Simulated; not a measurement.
MgF2: what symmetry allows forces and stress to be

```
CELL_PARAMETERS angstrom
3.42472 0.00000 0.00000
0.00000 1.44962 3.64312
0.00000 -1.48479 3.65736
ATOMIC_POSITIONS crystal
Mg 0.50000 0.01975 0.01747
F 0.00000 0.55552 0.56016
F 0.50000 0.29974 0.29737
```

Theory: DFT PBE, scalar-relativistic, plane waves, PAW.

Plane waves to 420 eV, a k mesh through Γ of 8×8×8 on the computed 3-atom cell and Gaussian smearing (0.02 eV); no spin polarisation.

This distorted cell has space group Pm, with 2 operations.

**Question.** Without a calculation: in which directions can each atom feel a force?

**Answer.** A force must be left unchanged by every operation that keeps its atom in place, so it lies in the space that those operations leave fixed. Atoms that the group maps onto each other feel forces of one size.
| atom | site symmetry | operations at the site | equivalent to atom | allowed force (Cartesian) |
| --- | --- | --- | --- | --- |
| Mg1 | m | 2 | 1 | in the plane normal to (1.00, 0.00, 0.00) |
| F2 | m | 2 | 2 | in the plane normal to (1.00, 0.00, 0.00) |
| F3 | m | 2 | 3 | in the plane normal to (1.00, 0.00, 0.00) |

That leaves 6 independent force components of 9, tied by 2 conditions that the forces sum to zero, so 4 remain. A relaxation in this cell that keeps the symmetry moves the atoms in these directions alone.

**Question.** And the stress tensor?

**Answer.** It must be invariant under the point group, which leaves 4 independent components: xz, xy vanish.

**Question.** Do the computed values obey this?

**Answer.** Yes. Forces (eV/Å):
```
Mg1  0.000  0.009 -0.208
F2   0.000 -0.032 -0.046
F3   0.000  0.023  0.253
```

Stress (GPa, compression positive, xx yy zz yz xz xy): -9.50 -7.84 -10.96 -0.06 0.00 0.00. The program imposes the same operations on density, forces and stress, so this confirms the analysis and is no independent test of the calculation.

This form isn't the usual stable structure of the compound.

The PBE single point behind this (3 atoms in its input) took 7.1 s of wall time on one thread (processor not recorded). Command: `dft run input.yaml --threads 1 --pin off --max-ram 1331MiB --backend cpu --events-out ev --progress --plain --runs-dir out`. The program was a development build.
